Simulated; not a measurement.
The system is ZnAg.

```
CELL_PARAMETERS angstrom
3.15600 0.00000 0.00000
0.00000 3.15600 0.00000
0.00000 0.00000 3.15600
ATOMIC_POSITIONS crystal
Ag 0.00000 0.00000 0.00000
Zn 0.50000 0.50000 0.50000
```

Base run:

* Program: an electronic-structure code
* Functional: PBEsol
* Potentials or basis: all-electron LAPW, scalar-relativistic
* Cutoff: 261 eV
* Density cutoff: 1045 eV
* Basis error allowed: 0.001 eV/atom
* k mesh: 8 × 8 × 8
* Occupations: fermi-dirac, width 0.05 eV
* Spin: no spin polarisation

Its results: pressure -3.6 GPa.

Q: The run is repeated on the same cell with these changes: functional from PBEsol to r2SCAN. What comes out?

A: Pressure -1.2 GPa.

Not every run made on this cell is shown here.

Run times: of two timed runs behind this (inputs of 2 atoms), the shorter needed 9.4 s of wall time and the longer 15 s, on one thread of AMD EPYC 7R13 (Zen 3) or Arm Neoverse V2. The hosts were shared, and the program was a development build.
